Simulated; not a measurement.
# SnAu, vacancy hop by nudged elastic band

The input file (plane waves):

```yaml
crystal:
  lattice:
    - [4.29084232, 7.43195691, 0.0]
    - [-4.29084232, 7.43195691, 0.0]
    - [0.0, 0.0, 5.482414]
  atoms:
    - { symbol: Au, position: [0.00148734, 0.50161339, 0.00048903] }
    - { symbol: Sn, position: [0.16557029, 0.16765929, 0.25454295] }
    - { symbol: Sn, position: [0.32938234, 0.33597204, 0.74932143] }
    - { symbol: Au, position: [-0.00210361, 1.00079031, 0.00311842] }
    - { symbol: Au, position: [0.00111155, 1.00414577, 0.49980698] }
    - { symbol: Sn, position: [0.16338615, 0.66761284, 0.24785077] }
    - { symbol: Sn, position: [0.33360553, 0.83537931, 0.74828825] }
    - { symbol: Au, position: [0.49936028, 0.5018549, -0.00147857] }
    - { symbol: Au, position: [0.49991704, 0.49959239, 0.50090946] }
    - { symbol: Sn, position: [0.66851789, 0.1692555, 0.24742012] }
    - { symbol: Sn, position: [0.83163111, 0.33397313, 0.75258823] }
    - { symbol: Au, position: [0.49440484, 1.00246833, -0.00056255] }
    - { symbol: Au, position: [0.49918892, 0.99854346, 0.50055355] }
    - { symbol: Sn, position: [0.66527025, 0.66583935, 0.24959075] }
    - { symbol: Sn, position: [0.83427969, 0.8298084, 0.74906513] }
kpoints:
  mp_grid: { grid: [2, 2, 3] }
magnetization:
  spin_polarized: false
scf:
  occupations: { method: gaussian, width: 0.1 }
hamiltonian:
  pseudopotentials: { kind: paw }
  xc: pbe
basis:
  ecutwfc: 420
neb:
  images: 5
  relax_end_points: true
  climbing: true
  f_tol: 0.05
  max_iterations: 40
  order_check: false
  final_atoms:
    - { symbol: Au, position: [0.00252411, 0.4964302, -0.49826259] }
    - { symbol: Sn, position: [0.16557029, 0.16765929, 0.25454295] }
    - { symbol: Sn, position: [0.32938234, 0.33597204, 0.74932143] }
    - { symbol: Au, position: [-0.00210361, 1.00079031, 0.00311842] }
    - { symbol: Au, position: [0.00111155, 1.00414577, 0.49980698] }
    - { symbol: Sn, position: [0.16338615, 0.66761284, 0.24785077] }
    - { symbol: Sn, position: [0.33360553, 0.83537931, 0.74828825] }
    - { symbol: Au, position: [0.49936028, 0.5018549, -0.00147857] }
    - { symbol: Au, position: [0.49991704, 0.49959239, 0.50090946] }
    - { symbol: Sn, position: [0.66851789, 0.1692555, 0.24742012] }
    - { symbol: Sn, position: [0.83163111, 0.33397313, 0.75258823] }
    - { symbol: Au, position: [0.49440484, 1.00246833, -0.00056255] }
    - { symbol: Au, position: [0.49918892, 0.99854346, 0.50055355] }
    - { symbol: Sn, position: [0.66527025, 0.66583935, 0.24959075] }
    - { symbol: Sn, position: [0.83427969, 0.8298084, 0.74906513] }
```

The command:

```bash
dft run input.yaml --threads 4 --pin off --max-ram 8192MiB --backend cpu --events-out ev --progress --plain --runs-dir out
```

Origin of the cell: a database entry, scaled a little.

The cell is 2×2×1 cells of SnAu with one Au taken out; atom 1 (Au) hops into the empty site, 2.73 Å away before the end points are relaxed. All atoms were shaken by about 0.02 Å first.

Output (shortened):

```
SCF iter   1: F=—  HF=-140241.022051 eV  Δρ=1.96e-3  dr2=1.22e-2  defer=42
SCF iter   2: F=—  HF=-140241.027491 eV  Δρ=1.41e-3  dr2=7.31e-3  defer=49
SCF iter   3: F=—  HF=-140241.025706 eV  Δρ=3.69e-4  dr2=6.45e-4  defer=49
[… 2 lines left out …]
SCF iter   6: F=—  HF=-140241.025227 eV  Δρ=1.40e-5  dr2=1.42e-6  defer=49
SCF iter   7: F=—  HF=-140241.025227 eV  Δρ=5.35e-6  dr2=2.23e-7  defer=49
SCF iter   8: F=-140241.025227 eV  HF=-140241.025227 eV  Δρ=2.66e-6  dr2=5.04e-8
NEB iter   1: max|band force component| = 4.930e0 eV/Å  barrier→ = 2.9278 eV  barrier← = 2.9278 eV  Δτ_max = 0.2000 Å  (58 SCF iters)
NEB iter   2: max|band force component| = 9.458e-1 eV/Å  barrier→ = 1.2129 eV  barrier← = 1.2129 eV  Δτ_max = 0.0966 Å  (45 SCF iters)
NEB iter   3: max|band force component| = 3.611e-1 eV/Å  barrier→ = 1.0019 eV  barrier← = 1.0020 eV  CI = image 3  Δτ_max = 0.0427 Å  (39 SCF iters)
NEB iter   4: max|band force component| = 5.467e-2 eV/Å  barrier→ = 0.9685 eV  barrier← = 0.9685 eV  CI = image 3  Δτ_max = 0.0044 Å  (38 SCF iters)
NEB iter   5: max|band force component| = 2.702e-2 eV/Å  barrier→ = 0.9675 eV  barrier← = 0.9676 eV  CI = image 3  Δτ_max = 0.0000 Å  (27 SCF iters)
--- NEB band (7 images, 5 band iterations, 207 SCF iterations, 48 more in tests of the images' electronic states and relaxations of end points) ---
  forward barrier  = 0.967520 eV
  backward barrier = 0.967551 eV
  lagrangian_above_aufbau_ev (what the smearing adds, to first order; not taken off the barriers): saddle image -0.028713 eV, end points -0.028325 and -0.028337 eV
  climbing image's point = of an order that was not read
  energies are F+E_penalty+E_count in eV, relative to image 0
  image     s (Å)  Δ vs image 0  max|band force component| (eV/Å)
      0    0.0000      0.000000                                 —
      1    0.5348      0.175103                          1.142e-2
      2    1.0698      0.642584                          1.516e-2
  *   3    1.6048      0.967520                          2.702e-2
      4    2.1397      0.642992                          1.509e-2
      5    2.6745      0.175482                          1.111e-2
      6    3.2091     -0.000030                                 —
```

The converged band:

| image | path over all atoms (Å) | ΔF (eV) | Au x | y | z (Å) |
| --- | --- | --- | --- | --- | --- |
| 0 | 0.00 | 0.000 | -2.15 | 3.72 | 0.00 |
| 1 | 0.53 | 0.175 | -2.15 | 3.72 | -0.38 |
| 2 | 1.07 | 0.643 | -2.15 | 3.71 | -0.84 |
| 3 | 1.60 | 0.968 | -2.15 | 3.71 | -1.37 |
| 4 | 2.14 | 0.643 | -2.15 | 3.71 | -1.90 |
| 5 | 2.67 | 0.175 | -2.15 | 3.71 | -2.36 |
| 6 | 3.21 | 0.000 | -2.15 | 3.71 | -2.74 |

Relaxed start, forces in eV/Å:

```xyz
15
Lattice="4.291 7.432 0.000 -4.291 7.432 0.000 0.000 0.000 5.482" Properties=species:S:1:pos:R:3:forces:R:3 pbc="T T T" image=0
Au   -2.154    3.715    0.001    0.000    0.000    0.000
Sn   -0.131    2.550    1.481    0.003   -0.003   -0.003
Sn   -0.132    4.881    4.001    0.004    0.002    0.004
Au   -4.299    7.432    0.001    0.000    0.000    0.000
Au   -4.300    7.435    2.742    0.000   -0.001    0.000
Sn   -2.155    6.050    1.482    0.001    0.004   -0.004
Sn   -2.153    8.671    4.244    0.000    0.000    0.000
Au   -0.010    7.429    0.001    0.000    0.001    0.000
Au   -0.009    7.431    2.742    0.000    0.000    0.000
Sn    2.137    6.194    1.240    0.000    0.000    0.000
Sn    2.135    8.812    4.003    0.001   -0.004    0.002
Au   -2.154   11.148    0.001    0.000    0.000    0.000
Au   -2.151   11.149    2.742   -0.001    0.000    0.000
Sn    0.115    9.978    1.480   -0.003   -0.002   -0.003
Sn    0.116   12.317    4.002   -0.004    0.001    0.003
```

Highest image (3), forces in eV/Å:

```xyz
15
Lattice="4.291 7.432 0.000 -4.291 7.432 0.000 0.000 0.000 5.482" Properties=species:S:1:pos:R:3:forces:R:3 pbc="T T T" image=3
Au   -2.153    3.715   -1.370    0.000    0.000    0.000
Sn   -0.355    2.677    1.371    0.016   -0.009    0.000
Sn    0.133    5.034    4.112    0.023    0.013    0.001
Au   -4.214    7.480    0.031   -0.002   -0.001    0.004
Au   -4.214    7.480    2.712   -0.002   -0.001   -0.005
Sn   -2.153    5.790    1.371    0.000    0.018    0.000
Sn   -2.153    8.669    4.113    0.000    0.000    0.000
Au   -0.093    7.479    0.031    0.002   -0.001    0.004
Au   -0.093    7.480    2.712    0.002   -0.001   -0.005
Sn    2.138    6.192    1.372    0.000    0.000   -0.001
Sn    2.137    8.507    4.113    0.000   -0.027    0.001
Au   -2.153   11.049    0.031    0.000    0.002    0.004
Au   -2.152   11.048    2.712    0.000    0.002   -0.005
Sn    0.341   10.108    1.371   -0.016   -0.009    0.000
Sn   -0.148   12.467    4.112   -0.023    0.013    0.001
```

Relaxed end, forces in eV/Å:

```xyz
15
Lattice="4.291 7.432 0.000 -4.291 7.432 0.000 0.000 0.000 5.482" Properties=species:S:1:pos:R:3:forces:R:3 pbc="T T T" image=6
Au   -2.152    3.714   -2.740    0.000    0.000    0.000
Sn   -0.129    2.545    1.263    0.000    0.000   -0.001
Sn   -0.129    4.883    4.221    0.000    0.000    0.001
Au   -4.298    7.428    0.001    0.000    0.001    0.000
Au   -4.297    7.429    2.742    0.000    0.000    0.000
Sn   -2.151    6.050    1.263    0.000    0.000    0.000
Sn   -2.152    8.668    3.981    0.000    0.000    0.003
Au   -0.007    7.431    0.001    0.000   -0.001    0.000
Au   -0.006    7.430    2.742    0.000    0.000    0.000
Sn    2.138    6.191    1.503    0.000    0.000   -0.003
Sn    2.139    8.810    4.221    0.000    0.000    0.001
Au   -2.154   11.145    0.001    0.001    0.000   -0.001
Au   -2.152   11.146    2.742   -0.001    0.000    0.000
Sn    0.116    9.979    1.263    0.000    0.000   -0.001
Sn    0.116   12.313    4.222    0.000    0.000    0.000
```

Barrier of this path: 0.97 eV forwards, 0.97 eV backwards, after 5 band iterations.

Caveats: no moments, though an odd count or open d shells may carry them; no spin-orbit coupling, though heavy elements are present; the k mesh is coarse if the cell is a metal; a small cell with a neutral vacancy and no spin, whose shape can make like sites unlike; the cell is held at a rescaled volume, and strain moves barriers; the hop was drawn among near neighbours and need not be the easiest path; few images and a loose tolerance, and neither the top nor the ends were tested for their order.

Time: 2.7 min on 4 threads of AMD EPYC 9R45 96-Core Processor (Zen 5), on a shared host, peak memory 2.8 GiB, from the program's own first density.
